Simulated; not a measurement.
# LaTe: the change of pressure and energy less free atoms with volume scale

Results calculated with an electronic-structure code, not measured. Periodic Kohn-Sham DFT of a crystal at fixed atoms, scaled to volume_scale times the given cell; pressure positive in compression, energy less spherical unpolarised free atoms, largest_vzz the field gradient of largest size among the nuclei.

The cell before it is scaled or strained (space group Fm-3m, No. 225):
```
cell vectors (Å)
   0.0000     3.2110     3.2110
   3.2110     0.0000     3.2110
   3.2110     3.2110     0.0000
atoms (fractions of the cell vectors)
La  0.00000  0.00000  0.00000
Te  0.50000  0.50000  0.50000
```

Settings of every row: method all-electron LAPW; functional PBE; relativity scalar; k mesh 11x11x11; filling fermi-dirac; smearing width 0.03 eV; basis error target 0.5 meV/atom; nucleus gaussian.

Atom start moment: 0 on all atoms.

Limits: no spin-orbit coupling on heavy atoms.

```
row  volume scale  V (Å³/atom)  pressure (GPa)  energy less free atoms (eV/atom)
  1        0.9405       31.137               ?                                 ?
  2          0.97       32.114           3.855                           -5.5558
  3             1       33.107           1.808                           -5.5732
  4          1.03         34.1           0.066                           -5.5788
  5          1.06       35.094          -1.416                           -5.5745
```

Question: what pressure and energy less free atoms should row 1 give?

Worked fit of pressure. Take u = (V_r/V)^(2/3) − 1 with V_r = 33.603 Å³ an atom, which is twice the finite (Eulerian) strain; such expansions in the strain, on which the Birch-Murnaghan equation of state is built, carry the rest volume and the bulk modulus. The shown rows have u = 0.03068, 0.00996, -0.00974, -0.02853. Least squares give pressure = 0.9027 + 88.468 × u + 252.6 × u² GPa; a straight line predicts inner rows, each left out in turn, worse (root mean square 0.14 against 0.0021 GPa). The rows lie off it by 0.000, -0.001, 0.001, 0.000. The pressure vanishes at u = -0.0105, or V = 34.14 Å³ an atom, and there the bulk modulus at fixed shape and fractions is B = −V dP/dV = (2/3)(1 + u) dP/du = 54.9 GPa. The withheld row has u = 0.05213, so the fit gives 0.9027 + 88.468 × (0.05213) + 252.6 × (0.05213)² = 6.201 GPa.

The calculation gave 6.218 GPa. The fit lies 0.017 GPa (0.22 % of the column's range) below it; its largest miss of a shown row is 0.001 GPa. This row lies beyond the range of the fit.

Worked fit of energy less free atoms. Take u = (V_r/V)^(2/3) − 1 with V_r = 33.603 Å³ an atom, which is twice the finite (Eulerian) strain; such expansions in the strain, on which the Birch-Murnaghan equation of state is built, carry the rest volume and the bulk modulus. The shown rows have u = 0.03068, 0.00996, -0.00974, -0.02853. Least squares give energy less free atoms = −5.57735 + 0.2862 × u + 13.549 × u² eV/atom; a straight line predicts inner rows, each left out in turn, worse (root mean square 0.0075 against 0.00011 eV/atom). The rows lie off it by 0.0000, 0.0000, 0.0001, 0.0000. Its lowest point lies at u = -0.0106, or V = 34.14 Å³ an atom, and the curvature there gives the bulk modulus at fixed shape and fractions, B = (4/9)(1 + u)² E″(u)/V = 55.3 GPa. The withheld row has u = 0.05213, so the fit gives −5.57735 + 0.2862 × (0.05213) + 13.549 × (0.05213)² = -5.5256 eV/atom.

The calculation gave -5.5253 eV/atom. The fit lies 0.0003 eV/atom (0.56 % of the column's range) below it; its largest miss of a shown row is 0.0001 eV/atom. This row lies beyond the range of the fit.

Cost: 5 timed runs behind this (inputs of 2 atoms) took 17 to 24 s of wall time each (median 18 s), on one thread (processor not recorded). The program was a development build.
